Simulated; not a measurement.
Input and command of a calculation (plane waves; scalar-relativistic PAW potentials unless the input names others):

```yaml
crystal:
  lattice:
    - [4.2591616724, 0.0, 0.0]
    - [-2.1295808362, 3.6885422072, 0.0]
    - [0.0, 0.0, 4.1579743691]
  atoms:
    - { symbol: Xx, position: [0.0, 0.0, 0.0] }
    - { symbol: Ga, position: [0.3333333333, 0.6666666667, 0.5] }
    - { symbol: Ga, position: [0.6666666667, 0.3333333333, 0.5] }
basis:
  ecutwfc: 420
kpoints:
  mp_grid: { grid: [12, 12, 10] }
hamiltonian:
  xc: pbe
scf:
  occupations: { method: gaussian, width: 0.1 }
  max_iter: 80
output:
  forces: true
  eigenvalues: true
  stress: true
relax:
  adjacent_minimum: "off"
  f_tol: 0.01
  max_steps: 30
  cell: { stress_tol: 0.1, fix: [volume] }
```

```bash
dft run input.yaml --threads 1 --pin off --max-ram 2560MiB --backend cpu --events-out ev --progress --plain --runs-dir out
```

Task: Will this input run?

Result: The program refuses it, because of an unknown element (crystal.atoms[0].symbol: "Y" → "Xx"). With the sound run's settings it is accepted.

Abridged log:
```
Error: YAML parse error: error: line 7 column 17: `Xx` is not an element symbol (H … Og, case-exact)
 --> <input>:7:17
  |
5 |     - [0.0, 0.0, 4.1579743691]
6 |   atoms:
7 |     - { symbol: Xx, position: [0.0, 0.0, 0.0] }
  |                 ^ `Xx` is not an element symbol (H … Og, case-exact)
8 |     - { symbol: Ga, position: [0.3333333333, 0.6666666667, 0.5] }
9 |     - { symbol: Ga, position: [0.6666666667, 0.3333333333, 0.5] }
  |
```